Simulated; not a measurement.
## MgTl under strains and displacements

Method: DFT PBE, scalar-relativistic, plane waves, PAW.

Cutoff 420 eV; k points 12×12×12 on the computed 2-atom cell (Γ-centred); Gaussian smearing, width 0.10 eV; no spin polarisation.

Reference cell:

```
Mg Tl
1.0
     3.63500    0.00000    0.00000
     0.00000    3.63500    0.00000
     0.00000    0.00000    3.63500
Mg Tl
1 1
Direct
  0.00000 0.00000 0.00000
  0.50000 0.50000 0.50000
```

Each variant moves atoms of this cell by the vectors given, if any (Å), and then applies a symmetric strain (tensor components, Cartesian axes). The reference cell isn't relaxed at this level. Energies are per atom at zero smearing, counted from the lowest variant. Pressure is positive in compression.

1. strain (xx yy zz yz xz xy, %) -3.61 -3.61 -3.61 2.00 2.00 2.00
2. strain (xx yy zz yz xz xy, %) -1.18 -1.18 -1.18 0.00 0.00 0.00
3. strain (xx yy zz yz xz xy, %) 0.47 0.47 0.47 -4.00 4.00 -4.00; moves: Mg1 (-0.058, 0.058, -0.058); Tl2 (0.058, -0.058, 0.058)
4. strain (xx yy zz yz xz xy, %) -3.05 -3.05 -3.05 0.00 0.00 0.00
5. strain (xx yy zz yz xz xy, %) 2.15 2.15 2.15 0.00 0.00 0.00

```tsv
result	ΔE (meV/atom)	P (GPa)	largest force (eV/Å)
A	25.2	1.90	0.21
B	0.0	-0.48	0.00
C	19.2	3.41	0.00
D	59.0	6.59	0.00
E	80.8	7.88	0.00
```

(1) Which variant gave which result?

Spin–orbit coupling is left out, which can shift energies with elements as heavy as these.

Results:

(1) A is 3, B is 5, C is 2, D is 4, E is 1. The pressure falls as the cell grows: from the smallest volume to the largest the variants are 1, 4, 2, 3, 5.

Cost: 5 timed runs behind this (PBE single point; inputs of 2 atoms) took 8 to 23 s of wall time each (median 9.9 s), on one thread (processor not recorded). Launch command: `dft run input.yaml --threads 1 --pin off --max-ram 1331MiB --backend cpu --events-out ev --progress --plain --runs-dir out`. The program was a development build.
